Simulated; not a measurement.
Does HfPbO3 in Pm-3m form from HfO2 and PbO?

Plane-wave DFT with scalar-relativistic PAW potentials, cutoff 420 eV, Γ-centred meshes chosen by cell and gap, Gaussian smearing with energies taken to zero width. Every cell was relaxed (cell and atoms) in a run of its own, within the symmetry of its start. Functional: PBEsol.

The ternary relaxed to Pm-3m, 5 atoms in the computed cell, a = 4.119 Å; sites (symmetry × multiplicity) Hf m-3m × 1, Pb m-3m × 1, O 4/mm.m × 3.

Total energies hold large constants for each element; a whole number of eV per atom of each element is taken off below, which cancels in a balanced reaction.

```csv
compound,lowest structure computed,structures tried,V (Å³/atom),gap on mesh (eV),"E (eV per formula unit, common shift removed)"
HfPbO3,Pm-3m,1,13.98,2.37,-13.4669
HfO2,P2_1/c,4,11.43,3.97,-11.2880
PbO,P4/nmm,2,20.18,1.23,-2.4548
```

Question: Balance the reaction and work out its energy at 0 K.

Answer: The balance is HfO2 + PbO → HfPbO3. ΔE = 0.276 eV per formula unit, 55 meV/atom, and the volume changes by -6.4 %. This form of the ternary lies above these binaries, so at 0 K it is at best metastable, by at least this much. The ternary is denser, so pressure favours it: ΔE/ΔV with rigid cells gives about 9 GPa, a scale only, since the binaries may first turn into denser forms of their own. Against the elements it is bound by 2.53 eV/atom, 46 times the size of this reaction energy: the binaries together are bound more strongly still, and stability is decided by the small difference. A lower form of a binary that wasn't tried would raise the value, and a lower form of the ternary would lower it.

Spin-orbit coupling is left out, which matters for the bands of heavy elements. For Tl, Pb and Bi spin-orbit coupling shifts energies too.

Timing: 6 timed runs behind this needed 1.5 s to 3.3 min of wall time each (median 11 s), on 1 to 4 threads of AMD EPYC 9R45 (Zen 5) or Arm Neoverse V1 (where recorded). Launch command of the longest: `dft run input.yaml --threads 4 --pin off --max-ram 12288MiB --backend cpu --events-out ev --progress --plain --runs-dir out`. Some hosts were shared, so the times are rough. The program was a development build.
